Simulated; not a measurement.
A 4-atom cell of CuCl started from a crystallographic database, relaxed with r2SCAN, was run under altered settings. All numbers are computed, without spin polarisation but where a row says otherwise.

```
CELL_PARAMETERS angstrom
3.76368 0.00000 0.00000
-1.88184 3.25944 0.00000
0.00000 0.00000 6.26716
ATOMIC_POSITIONS crystal
Cu 0.33333 0.66667 0.00904
Cu 0.66667 0.33333 0.50904
Cl 0.33333 0.66667 0.37596
Cl 0.66667 0.33333 0.87596
```

The base run's other keys:
```yaml
kpoints:
  mp_grid: { grid: [6, 6, 2] }
hamiltonian:
  xc: hse06
scf:
  occupations: { method: fixed }
  n_extra_bands: 5
```

It takes 19 iterations with 1521 plane waves at 420 eV and 14 k points, and leaves a mean stress of +2.61 GPa. The gap over this mesh is 2.454 eV.

Outcomes, with energy and stress as changes against the base:
```
                                  setting            outcome  ΔF (meV/atom)  Δ mean stress (GPa)  gap on the mesh (eV)  iterations
    PBE hybrid, exx coeff 0.5, unscreened          converged              –                 +0.4                 5.811          26
PBE hybrid, exx coeff 0.35, omega 0.3 1/Å          converged              –                 +0.4                 2.865          21
    scf.convergence.dr2_threshold: 0.0001  converged, warned            0.0                  0.0                 2.454          21
       scf.convergence.dr2_threshold: 0.0            refused              –                    –                     –           –
```
A dash marks a value that wasn't obtained or can't be compared. Stress is positive in compression. The base's mesh is coarse for a hybrid, so its own values aren't converged.

- PBE hybrid, exx coeff 0.5, unscreened. That is 50 % exact exchange, at all ranges, against HSE06's 25 % screened at 0.208 1/Å. The mean stress moves by +0.4 GPa and the gap on the mesh by +3.357 eV (to 5.811). Totals of different functionals aren't comparable.
- PBE hybrid, exx coeff 0.35, omega 0.3 1/Å. That is 35 % exact exchange, screened with ω = 0.3 1/Å, against HSE06's 25 % screened at 0.208 1/Å. The mean stress moves by +0.4 GPa and the gap on the mesh by +0.411 eV (to 2.865). Totals of different functionals aren't comparable.
- scf.convergence.dr2_threshold: 0.0001. It converges in 21 iterations against the base's 19. Even so loose a threshold leaves the results unchanged here, which can't be counted on. Warned: force scf threshold loose.
- scf.convergence.dr2_threshold: 0.0. It is rejected at once. Error: invalid value for `scf.convergence.dr2_threshold`: must be finite and > 0; got 0 eV

Within 1 meV an atom, 0.1 GPa and 0.005 eV of the base stay: scf.convergence.dr2_threshold: 0.0001.

The meshes of the hybrids are coarse, so their gaps aren't converged to the digits shown.

Run times: 4 of the runs behind this (inputs of 4 atoms) needed 17 to 20 s of wall time each, on 4 threads (processor not recorded). Among them: HSE06 single point, 18 s. Launch command: `dft run input.yaml --threads 4 --pin off --max-ram 3686MiB --backend cpu --events-out ev --progress --plain --runs-dir out`. The program was a development build.
